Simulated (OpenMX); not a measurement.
## AlIr in OpenMX: the effect of dispersion

AlIr:

```
Ir Al
1.0
     2.99455    0.00000    0.00000
     0.00000    2.99455    0.00000
     0.00000    0.00000    2.99455
Ir Al
1 1
Direct
  0.50000 0.50000 0.50000
  0.00000 0.00000 0.00000
```

The cell comes from a database or a generator and needn't be the stable form of this composition.

Alike in all runs:

```yaml
Program: OpenMX 3.8.5
Task: single point
Functional: PBE
Potentials_or_basis: OpenMX 2013 PBE set, Ir7.0-s3p2d2f1, Al7.0-s2p2d1, grid cutoff 400 Ry
k_mesh: 7 × 7 × 7
Occupations: fermi-dirac, width 0.05 eV
Spin: no spin polarisation
```

One run gave: pressure 5.5 GPa. Which dispersion did it use?
A. D3
B. D3(BJ)
C. none
D. D4

C.

```tsv
dispersion	pressure (GPa)
none	5.5
D3	-1.9
D3(BJ)	-1.7
D4	-2.0
```

Caveats: the basis of atomic orbitals isn't converged, which shifts pressures, moduli and gaps; pairwise dispersion overbinds metals, which lowers pressure and volume (some runs).

Wall time of the runs with 2 atoms in the input: PBE+D3(BJ) single point, 1.9 min; PBE+D4 single point, 1.9 min; PBE single point, 1.9 min; PBE+D3 single point, 1.9 min. They ran on one thread of Arm Neoverse V2. This isn't a like-for-like benchmark. The hosts were shared, so the times are rough.
